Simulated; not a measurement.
**ZrPbO₃ (Pm-3m), generalised stacking fault**

Theory: DFT r2SCAN, scalar-relativistic, plane waves, PAW. Settings: plane waves to 500 eV, k-mesh 6×6×2 (Γ-centred), Gaussian smearing 0.05 eV. Spin–orbit coupling is left out, which matters for the heavy elements here. No spin polarisation. Energies are free energies at this smearing, counted from the undisturbed cell; pressure is positive in compression.

The undisturbed cell (relaxed at this level; it needn't be the usual structure):

```xyz
15
Lattice="0.0000 -4.1596 0.0000 0.0000 0.0000 -4.1596 12.4787 0.0000 0.0000" Properties=species:S:1:pos:R:3 pbc="T T T"
Zr    3.1195    0.0000    0.0000
Zr    7.2790    0.0000    0.0000
Zr   11.4386    0.0000    0.0000
Pb    1.0397   -2.0798   -2.0798
Pb    5.1992   -2.0798   -2.0798
Pb    9.3588   -2.0798   -2.0798
O     1.0397    0.0000    0.0000
O     5.1992    0.0000    0.0000
O     9.3588    0.0000    0.0000
O     3.1195    0.0000   -2.0798
O     7.2790    0.0000   -2.0798
O    11.4386    0.0000   -2.0798
O     3.1195   -2.0798    0.0000
O     7.2790   -2.0798    0.0000
O    11.4386   -2.0798    0.0000
```

The cut lies on the cell's a–b face, a (1 0 0) plane (indices in the standard cell, whose axes needn't be the Cartesian ones shown) of area 17.30 Å², between layers 2.08 Å apart. Vector c is tilted by f times 1·a + 0·b (length 4.160 Å) with the atoms' Cartesian places fixed: one unrelaxed fault a cell.

| f | γ (mJ/m²) |
| --- | --- |
| 0.0000 | 0 |
| 0.1000 | 242 |
| 0.2000 | 1054 |
| 0.3000 | 2402 |
| 0.4000 | 3781 |
| 0.5000 | 4375 |

Task: Predict the gap on the mesh (eV) at each point.

Result:
| f | gap on the mesh (eV) |
| --- | --- |
| 0.0000 | 2.85 |
| 0.1000 | 2.65 |
| 0.2000 | 1.98 |
| 0.3000 | 1.16 |
| 0.4000 | 0.50 |
| 0.5000 | 0.34 |

Cost: 6 runs of about 9.5 core-minutes in all, on Arm Neoverse V2 (shared hosts).